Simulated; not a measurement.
SrBi2O4 (C2/m) from a database structure, relaxed with r2SCAN+rVV10. The symmetry is C2/m (No. 12, monoclinic); conventional cell a = 19.223 Å, b = 4.328 Å, c = 5.990 Å, β = 93.5°, 17.76 Å³ an atom. Sr has 7 O at 2.49–2.78 Å; Bi has 4 O at 2.04–2.28 Å; Bi has 4 O at 2.01–2.28 Å; O has 3 Bi at 2.17–2.28 Å and 1 Sr at 2.78 Å; O has 1 Bi at 2.01 Å and 3 Sr at 2.49–2.55 Å; O has 1 Bi at 2.04 Å and 3 Sr at 2.51–2.68 Å; O has 3 Bi at 2.14–2.28 Å.

```xyz
14
Lattice="9.6099 -2.1638 0.1783 9.6099 2.1638 0.1783 -0.4806 0.0000 5.9712" Properties=species:S:1:pos:R:3 pbc="T T T"
Sr   14.3502    0.0000    4.6885
Sr    4.3890    0.0000    1.6394
Bi   10.9231    0.0000    1.8424
Bi    7.8161    0.0000    4.4854
Bi   17.1881    0.0000    1.4432
Bi    1.5510    0.0000    4.8847
O    17.0643    0.0000    5.2724
O     1.6749    0.0000    1.0554
O    15.1957    0.0000    1.1785
O     3.5435    0.0000    5.1493
O    12.7357    0.0000    2.7698
O     6.0035    0.0000    3.5580
O     7.7619    0.0000    0.5864
O    10.9773    0.0000    5.7414
```

The questions ask for values computed with an electronic-structure code on this geometry. Calculated for a static, non-magnetic cell.

(1) Is there a gap with PBE, and of what kind?

(2) How does the gap change from PBE to HSE06 (4×4×4)?

(3) Estimate the gap with PBE0 on 4×4×4.

(4) What are ε∞ and the Born charges with r2SCAN?

(5) What do these levels agree on?

Results:

(1) The PBE gap is indirect, 2.67 eV (Γ to D₂–A (0.40 of the way from D₂)), below the direct gap of 2.77 eV at D₂–A (0.36 of the way from D₂).

(2) The HSE06 gap is indirect, 3.73 eV (M₂ to D₂–A (0.40 of the way from D₂)), below the direct gap of 3.83 eV at D₂–A (0.36 of the way from D₂). The gap differs by +1.06 eV from PBE's.

(3) The PBE0 gap is indirect, 4.42 eV (M₂ to D₂–A (0.40 of the way from D₂)), below the direct gap of 4.51 eV at D₂–A (0.36 of the way from D₂). The gap differs by +1.75 eV from PBE's.

(4) The electronic dielectric tensor ε∞ is a tensor with principal values 4.22, 4.53, 5.22. Born charges, averaged over directions: Sr +2.62, Bi +3.43 to +3.46, O -2.66 to -2.01 e. The program notes that the ground state's band table doesn't vouch for all the bands that the response reads.

(5) r2SCAN covers 41 % of the step from PBE to HSE06. Among these functionals the gap stays indirect.

Where an edge lies off the special points, it is a point of the mesh or the k point where a search put PBE's edge or least direct gap, reused for the other functionals, whose own edges may lie a little apart; PBE's own value is read along its path and can be a few hundredths of an eV high.

The meshes of the hybrids are coarse, so their gaps aren't converged to the digits shown.

Time and hardware: 8 timed runs behind this (inputs of 14 atoms) took 39 s to 7 min of wall time each (median 2.6 min), on one NVIDIA H100 GPU, with 2 threads of AMD EPYC 7R13 (Zen 3). For example: r2SCAN single point, 39 s; PBE band structure, 55 s; r2SCAN+rVV10 relaxation, 2.9 min; PBE0 single point, 4.5 min; HSE06 single point, 4.8 min. Each time covers all that its run computed. The hosts were shared, so the times are rough. The program was a development build.
